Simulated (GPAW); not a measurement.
# HfTe2 (P-3m1) in GPAW: notebook

Runs on HfTe2. Level: PBE. Tasks: single point.

Everything below comes from runs of GPAW 26.7.0. Logs are shortened: lines on timing, memory, paths and dates and some standing lists are left out, and cuts for length are marked. The log counts tension as positive stress, the text compression.

### 1 The structure

Symmetry: P-3m1, No. 164, trigonal system. The conventional cell has a = 3.992 Å, b = 3.992 Å, c = 7.032 Å, α = 90.00°, β = 90.00°, γ = 120.00°. Around Hf (site symmetry -3m) lie 6 Te at 2.89 Å. Te (site symmetry 3m) has 3 Hf at 2.89 Å as nearest neighbours.

The cell is a database's computed one.

### 2 Single point, PBE

run.py

```python
from ase import Atoms
from ase.dft.bandgap import bandgap
from ase.io import write
from ase.units import GPa
from gpaw import GPAW, PW

atoms = Atoms(['Hf', 'Te', 'Te'],
              cell=[[3.9924001523, 0.0, 0.0],
                    [-1.9962000762, 3.457519954, 0.0],
                    [0.0, 0.0, 7.03236271]],
              scaled_positions=[[0.0, 0.0, 0.0],
                                [0.6666666667, 0.3333333333, 0.75269935],
                                [0.3333333333, 0.6666666667, 0.24730065]],
              pbc=True)

calc = GPAW(mode=PW(600),
            xc='PBE',
            kpts={'size': (8, 8, 4), 'gamma': True},
            occupations={'name': 'methfessel-paxton', 'order': 0, 'width': 0.018000000000000002},
            nbands=24,
            convergence={'density': 1e-05, 'energy': 1e-05},
            maxiter=150,
            txt='gpaw.txt')
atoms.calc = calc
energy = atoms.get_potential_energy()
forces = atoms.get_forces()
stress = atoms.get_stress()
calc.write('gs.gpw')
write('result.traj', atoms)
print(f'Energy: {energy:.6f} eV')
print('Forces (eV/A):')
print(forces.round(4))
print('Stress (GPa):', (stress / GPa).round(3))
print('Fermi level:', round(calc.get_fermi_level(), 4), 'eV')
print(f'Gap: {bandgap(calc)[0]:.4f} eV, direct: {bandgap(calc, direct=True)[0]:.4f} eV')
```

Potentials or basis: GPAW PAW data sets (gpaw-data 1.2.1), pw.

The run is started by

```console
> OMP_NUM_THREADS=1 python run.py
```

gpaw.txt:

```text
__  _  _
 | _ |_)|_||  |
 |__||  | ||/\| - 26.7.0

Input parameters:
  mode=PW(ecut=600.0),
  convergence={'density': 1e-05, 'energy': 1e-05},
  kpts=MonkhorstPack(size=(8, 8, 4), gamma=True),
  maxiter=150,
  nbands=24,
  occupations=Occupations(name='methfessel-paxton', order=0, width=0.018000000000000002),
  xc=XC(name='PBE')

Diagonalizing LCAO Hamiltonian
Converting LCAO to pw mode

             Te

         Te

       Hf

Atoms  # Å, Bohr magnetons
|   | symbol |         x |        y |        z |    initial magnetic moments |
|---|--------|-----------|----------|----------|-----------------------------|
| 0 |     Hf |  0.000000 | 0.000000 | 0.000000 | ( 0.0000,  0.0000,  0.0000) |
| 1 |     Te |  1.996200 | 1.152507 | 5.293255 | ( 0.0000,  0.0000,  0.0000) |
| 2 |     Te | -0.000000 | 2.305013 | 1.739108 | ( 0.0000,  0.0000,  0.0000) |

Unit cell  # Å
| periodic |         x |        y |        z |  lengths |     angles |
|----------|-----------|----------|----------|----------|------------|
|      yes |  3.992400 | 0.000000 | 0.000000 | 3.992400 |  90.000000 |
|      yes | -1.996200 | 3.457520 | 0.000000 | 3.992400 |  90.000000 |
|      yes |  0.000000 | 0.000000 | 7.032363 | 7.032363 | 120.000000 |

Number of symmetries: 12
Symmetry operations  # r_c * U_cc + t_c -> r_c
|    | kind |            matrix            |
|----|------|------------------------------|
|  0 |  σ   |  1, 1, 0,  0,-1, 0,  0, 0, 1 |
|  1 |  S6  |  1, 1, 0, -1, 0, 0,  0, 0,-1 |
|  2 |  E   |  1, 0, 0,  0, 1, 0,  0, 0, 1 |
|  3 |  C2  |  1, 0, 0, -1,-1, 0,  0, 0,-1 |
|  4 |  C2  |  0, 1, 0,  1, 0, 0,  0, 0,-1 |
|  5 |  C3  |  0, 1, 0, -1,-1, 0,  0, 0, 1 |
|  6 |  S6  |  0,-1, 0,  1, 1, 0,  0, 0,-1 |
|  7 |  σ   |  0,-1, 0, -1, 0, 0,  0, 0, 1 |
|  8 |  σ   | -1, 0, 0,  1, 1, 0,  0, 0, 1 |
|  9 |  i   | -1, 0, 0,  0,-1, 0,  0, 0,-1 |
| 10 |  C3  | -1,-1, 0,  1, 0, 0,  0, 0, 1 |
| 11 |  C2  | -1,-1, 0,  0, 1, 0,  0, 0,-1 |

BZ-sampling:
  Number of BZ points: 256
  Number of IBZ points: 35

  Monkhorst-Pack size: [8, 8, 4]
  Monkhorst-Pack shift: [0.0625, 0.0625, 0.125]

K-points  # in reciprocal-cell coordinates
|     |                                coordinates |     weight |
|-----|--------------------------------------------|------------|
|   0 | (  0.00000000,   0.00000000,   0.00000000) | 0.00390625 |
|   1 | (  0.00000000,   0.00000000,   0.25000000) | 0.00781250 |
|   2 | (  0.00000000,   0.00000000,   0.50000000) | 0.00390625 |
|   3 | (  0.12500000,   0.00000000,  -0.25000000) | 0.02343750 |
|   4 | (  0.12500000,   0.00000000,   0.00000000) | 0.02343750 |
|   5 | (  0.12500000,   0.00000000,   0.25000000) | 0.02343750 |
|   6 | (  0.12500000,   0.00000000,   0.50000000) | 0.02343750 |
|   7 | (  0.25000000,  -0.12500000,   0.00000000) | 0.02343750 |
|   8 | (  0.25000000,  -0.12500000,   0.25000000) | 0.04687500 |
|   9 | (  0.25000000,  -0.12500000,   0.50000000) | 0.02343750 |
| ... |                                            |            |
|  34 | (  0.50000000,   0.50000000,   0.50000000) | 0.01171875 |

Plane wave coefficients: 3258
Cutoff: 600.0 eV

Spin-components: 1 (collinear spins)
Bands:           24
Projectors:      16
Spin-degeneracy: 2
Datatype:        complex128

Parallelization:
  kpt:    1
  domain: 1
  band:   1

Density:
  Valence electrons: 24.0
  Components: 1
  Grid points: [24 24 40]
  Charge: 0.0  # |e|

Potential:
  Grid points: [24 24 40]

species:
  Hf:
    name:    Hafnium
    Z:       72.0
    valence: 12
    core:    60
    charge:  0.0  # [|e|]
    compensation charges:
      type: gauss
      rc: 0.41  # [Å]
      lmax: 2
    cutoffs:
      filter: 2.36  # [Å]
      core: 4.02  # [Å]
    projectors
    | kind |    occ | energy [eV] | rcut [Å] |
    |------|--------|-------------|----------|
    |   5s |  2.000 |     -66.831 |    1.397 |
    |   6s |  2.000 |      -5.097 |    1.397 |
    |   5p |  6.000 |     -35.599 |    1.307 |
    |   6p |  0.000 |      -1.401 |    1.307 |
    |   5d |  2.000 |      -2.699 |    1.334 |
    |    d |        |      24.513 |    1.334 |

    Using partial waves for Hf as LCAO basis

  Te:
    name:    Tellurium
    Z:       52.0
    valence: 6
    core:    46
    charge:  0.0  # [|e|]
    compensation charges:
      type: gauss
      rc: 0.36  # [Å]
      lmax: 2
    cutoffs:
      filter: 2.09  # [Å]
      core: 3.17  # [Å]
    projectors
    | kind |    occ | energy [eV] | rcut [Å] |
    |------|--------|-------------|----------|
    |   5s |  2.000 |     -15.089 |    1.180 |
    |   5p |  4.000 |      -5.955 |    1.196 |
    |    s |        |      12.123 |    1.180 |
    |    p |        |      21.256 |    1.196 |
    |    d |        |       0.000 |    1.238 |

    Using partial waves for Te as LCAO basis

Reference energy: -779467.482143  # eV

eigensolver:
  PPCG
  Converge bands: occupied
  niter=2

density mixing:
  MSR1-Mixer
  Pratt-step length: 0.05
  Maximum mixing coefficient: 0.75
  Old densities: 10
  SVD Regularization: 0.005
  Good broyden scale: 1.0
  Trust region scale: 1.0
  Backstep threshold: 4.0
  History deletion threshold: 6.0
  Fourier metric: weight=20.0, sigma=0.015

occupation numbers:
  Methfessel-Paxton:
    width: 0.0180  # eV
    order: 0

poisson solver:
  ecut: 4800.0  # eV

xc functional:
  name: PBE with 2 nearest neighbor stencil

convergence criteria:
- Maximum integral of absolute [dens]ity change: 1e-05 electrons / valence electron
- Maximum [total energy] change in last 3 cyles: 1e-05 eV / valence electron
- Maximum integral of absolute [eigenst]ate change: 4e-08 eV^2 / valence electron
maximum number of iterations: 150

SCF iterations
|iter     | |      energy | eigst |  dens |
|---------|-|-------------|-------|-------|
|iter:   1| |  -16.655960 | -0.25 |       |
|iter:   2| |  -16.589544 | -2.24 | -1.14 |
|iter:   3| |  -16.419465 | -1.93 | -1.18 |
|iter:   4| |  -16.417804 | -2.74 | -1.59 |
|iter:   5| |  -16.419313 | -3.73 | -1.93 |
|iter:   6| |  -16.417365 | -3.95 | -2.17 |
|iter:   7| |  -16.417375 | -5.42 | -3.11 |
|iter:   8| |  -16.417376c| -6.65 | -3.77 |
|iter:   9| |  -16.417377c| -7.90c| -4.35 |
|iter:  10| |  -16.417377c| -8.64c| -5.25c|

Converged in 10 steps
Energy contributions relative to reference atoms: (reference = -779467.482143)

Energy contributions:
  Kinetic:          24.412983
  Coulomb:         -25.695951
  Zero:             -0.120121
  External:          0.000000
  Xc:              -15.014007
  Entropy:          -0.000563
  Spinorbit:         0.000000
  ----------------------------
  Free energy:     -16.417658
  Extrapolated:    -16.417377

dipole moment: (-7.248309, -12.554439, -25.534884)  # |e|*Ang

Fermi level: 5.819
Eigenvalues  # (at kpt = [0.000, 0.000, 0.000])
| band index |      eig [eV] | occ [0-2] |
|------------|---------------|-----------|
|          0 |       -57.104 |     2.000 |
|        ... |               |           |
|          2 |       -25.885 |     2.000 |
|          3 |       -25.884 |     2.000 |
|          4 |        -6.274 |     2.000 |
|          5 |        -5.000 |     2.000 |
|          6 |         0.843 |     2.000 |
|          7 |         3.569 |     2.000 |
|          8 |         3.569 |     2.000 |
|          9 |         5.536 |     2.000 |
|         10 |         6.061 |     0.000 |
|         11 |         6.061 |     0.000 |
|         12 |         6.631 |     0.000 |
|         13 |         6.645 |     0.000 |
|         14 |         6.645 |     0.000 |
|         15 |         9.759 |     0.000 |
|         16 |         9.759 |     0.000 |
|         17 |         9.937 |     0.000 |
|        ... |               |           |
|         23 |        16.562 |     0.000 |

No gap
No difference between direct/indirect transitions

Forces  # eV/Ang
|        x |        y |        z |
|----------|----------|----------|
| -0.00000 |  0.00000 |  0.00000 |  # Hf   0
|  0.00000 |  0.00000 | -0.20354 |  # Te   1
| -0.00000 | -0.00000 |  0.20354 |  # Te   2

Stress tensor  # eV/Ang^3
|         x |         y |         z |
|-----------|-----------|-----------|
| -0.000611 | -0.000000 |  0.000000 |
| -0.000000 | -0.000611 |  0.000000 |
|  0.000000 |  0.000000 | -0.008316 |

# Writing to gs.gpw (mode='')
```

Run time: 43 s. Hardware: 1 thread of Arm Neoverse V2, shared host; peak memory 0.23 GiB.

What came out:

| Quantity | Value |
| --- | --- |
| Free energy | -16.4177 eV |
| Pressure | 0.5 GPa |
| Largest force | 0.204 eV/Å |
| Band gap on the k mesh | none (metal or under the smearing width) |

Forces in eV/Å, atoms in the order of the input:
```
Hf   0.000  0.000  0.000
Te   0.000  0.000 -0.204
Te   0.000  0.000  0.204
```

Caveat: this functional lacks dispersion, which binds the layers, so the pressure and a relaxed spacing across them are unreliable.

### 3 Single point, PBE

Changes to run.py since step 2:

```diff
@@ -3,4 +3,5 @@
 from ase.io import write
-from ase.units import GPa
+from ase.units import Bohr, GPa
 from gpaw import GPAW, PW
+from gpaw.elf import elf_from_dft_calculation
 
@@ -18,3 +19,3 @@
             kpts={'size': (8, 8, 4), 'gamma': True},
-            occupations={'name': 'methfessel-paxton', 'order': 0, 'width': 0.018000000000000002},
+            occupations={'name': 'methfessel-paxton', 'order': 0, 'width': 0.019000000000000003},
             nbands=24,
@@ -35 +36,6 @@
 print(f'Gap: {bandgap(calc)[0]:.4f} eV, direct: {bandgap(calc, direct=True)[0]:.4f} eV')
+
+# fields on the real-space grid
+write('density.cube', atoms, data=calc.get_pseudo_density() * Bohr**3)
+write('potential.cube', atoms, data=calc.get_electrostatic_potential())
+write('elf.cube', atoms, data=elf_from_dft_calculation(calc).data)
```

Potentials or basis: GPAW PAW data sets (gpaw-data 1.2.1), pw.

The run is started by

```console
> OMP_NUM_THREADS=1 python run.py
```

Run time: 43 s. Hardware: 1 thread of Arm Neoverse V2, shared host; peak memory 0.23 GiB.

The run converged. Its results:

```yaml
Free_energy: -16.4177 eV
Pressure: 0.5 GPa
Largest_force: 0.204 eV/Å
Band_gap_on_the_k_mesh: none (metal or under the smearing width)
```

Forces in eV/Å, atoms in the order of the input:
```
Hf   0.000  0.000  0.000
Te   0.000  0.000 -0.204
Te   0.000  0.000  0.204
```

Stress tensor (GPa, compression positive):
```
0.10 0.00 0.00
0.00 0.10 0.00
0.00 0.00 1.33
```

Levels at points of the mesh, in eV from the Fermi level:
```
           k point  band 9  band 10  band 11  band 12  band 13  band 14  band 15  band 16
(0.00, 0.00, 0.00)   -2.25    -0.28     0.24     0.24     0.81     0.83     0.83     3.94
(0.00, 0.00, 0.50)   -2.22    -2.22     0.11     0.11     0.81     0.81     1.29     4.26
(0.50, 0.50, 0.00)   -2.65    -2.38    -2.26    -1.34     0.07     2.27     2.29     3.37
(0.50, 0.50, 0.50)   -2.62    -2.38    -1.40    -1.11    -0.12     2.27     2.30     3.75
```

Caveat: this functional lacks dispersion, which binds the layers, so the pressure and a relaxed spacing across them are unreliable.

### 4 The reference run

An earlier run on the cell as given: functional PBE; potentials or basis GPAW PAW data sets (gpaw-data 1.2.1); cutoff 600 eV; basis pw; k mesh 8 × 8 × 4; occupations fermi-dirac, width 0.05 eV; no spin polarisation.

- Pressure: 0.5 GPa
- Largest force: 0.203 eV/Å
- Band gap on the k mesh: none (metal or under the smearing width)

### 5 The runs side by side

| smearing | gap on the mesh (eV) | pressure (GPa) | largest force (eV/Å) |
| --- | --- | --- | --- |
| gaussian 0.018 eV | none | 0.5 | 0.20 |
| gaussian 0.019 eV | none | 0.5 | 0.20 |
| fermi-dirac 0.05 eV | none | 0.5 | 0.20 |

Alike in all rows: task single point; level PBE; potentials or basis GPAW PAW data sets (gpaw-data 1.2.1), pw; no spin polarisation; cell as given; k mesh 8 × 8 × 4; cutoff (eV) 600.

Every run on the cell as given and a fine mesh finds a metal.

Caveats: this functional lacks dispersion, which binds the layers, so the pressure and a relaxed spacing across them are unreliable.

Absolute energies hang on the potentials; compare differences alone.
